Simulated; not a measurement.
## Charge transition levels of the P on the S site in ZnS, term by term

These are results of DFT PBE, scalar-relativistic, plane waves, PAW, not measurements. Run with 420 eV cutoff, 3×3×3 k-mesh, Gaussian smearing of 0.01 eV, collinear spin in charge 0 alone.

Host crystal, relaxed:

```
Zn S
1.0
     0.00000    2.72115    2.72115
     2.72115    0.00000    2.72115
     2.72115    2.72115    0.00000
Zn S
1 1
Direct
  0.00000 0.00000 0.00000
  0.25000 0.25000 0.25000
```

The P on the S site was set at (0.250, 0.250, 0.250) of the host cell, in a supercell of 32 sites (645 Å³), relaxed at fixed cell in each charge q. The host's Kohn–Sham gap is 2.02 eV and its static dielectric constant 9.4 (mean). For each charge: the supercell's free energy over the neutral one with q electrons exchanged at the valence band top, F(q) − F(0) + qE_v; the image-charge term; and the term that aligns the potential far from the defect with the host's.

```json
{"q": "+1", "F(q) − F(0) + qE_v (eV)": "0.063", "image charge (eV)": "0.257", "alignment (eV)": "-0.170"}
{"q": "0", "F(q) − F(0) + qE_v (eV)": "0.000", "image charge (eV)": "0.000", "alignment (eV)": "0.000"}
{"q": "-1", "F(q) − F(0) + qE_v (eV)": "0.265", "image charge (eV)": "0.257", "alignment (eV)": "-0.026"}
```

Task: Add the terms and find the levels between neighbouring charges, ε(q/q′) = [A(q′) − A(q)]/(q − q′), with and without the two corrections.

Result: A(q): 0.150 eV for +1, 0.000 eV for 0, 0.495 eV for -1.
```json
{"level": "(+1/0)", "corrected (eV over E_v)": "-0.15", "uncorrected (eV)": "-0.06"}
{"level": "(0/-1)", "corrected (eV over E_v)": "0.50", "uncorrected (eV)": "0.26"}
```

As a check, a point charge in a simple cubic cell of this volume has q²αe²/(2εL) = 0.252 q² eV (e² = 14.40 eV Å, α = 2.837, L = 8.64 Å); the shape of the real cell can change it somewhat. The term grows as q², so it pushes donor levels down and acceptor levels up. The program doubts the alignment for q = +1, -1, so levels beside it are uncertain by about that term.

Task: Which of these charges is lowest with the Fermi level at the valence band top, at mid-gap and at the conduction band bottom?

Result: The line A(q) + qE_F that lies lowest gives the charge: 0 at E_F = 0.00 eV, -1 at E_F = 1.01 eV, -1 at E_F = 2.02 eV. (+1/0) falls outside this Kohn–Sham gap, so the change of charge isn't reached within it; the real gap is usually wider and may hold a localised level, while a level that comes from a carrier in the host's bands only marks the band edge and moves with it. In charge +1, 0 the cell has partly filled levels, from a carrier spread over the host's bands, a defect level that the small cell broadens into a band, or a degenerate defect level that the symmetric start can't split, so the levels beside it are doubtful. In charge +1 the extra carrier may sit in the host's bands, sampled away from their edge; a term of -0.15 eV would put the level beside it at that edge (it also undoes corrections that don't apply to a spread carrier) and isn't included above. Charges beyond those computed could lie lower near the band edges.

Task: The neutral defect forms at 2.33 eV with atoms taken from and returned to the elements. What are the formation energies at those three Fermi levels, and what share of sites would hold the defect at 1200 K with E_F at mid-gap, if the host still stood at that temperature?

Result: E_f = E_f(0) + A(q) + qE_F = 2.33, 1.82, 0.81 eV. In the dilute limit the share is exp(−E_f/k_BT) = exp(−1.816/0.1034) = 2.4×10⁻⁸, leaving out degeneracy and vibrational entropy. Both elements stand at their elemental potentials, a limit that the host or competing compounds often put out of reach. The small cell and the narrow Kohn–Sham gap leave errors of tenths of an eV or more, which change the share by orders of magnitude.

Timing: 7 of the runs behind this (inputs of 2 to 32 atoms) took 5.6 s to 2.1 min of wall time each (median 27 s), on 1 to 10 threads of various Arm Neoverse and Intel Xeon processors (where recorded). Of these: PBE single point, 27 s on 4 threads; PBE relaxation (3 runs), 65 s to 2.1 min each on 4 threads. Launch command of the longest: `dft run input.yaml --threads 4 --pin off --max-ram 10240MiB --backend cpu --events-out ev --progress --plain --runs-dir out`. Each time covers all that its run computed. Some machines were shared, and the program was a development build.
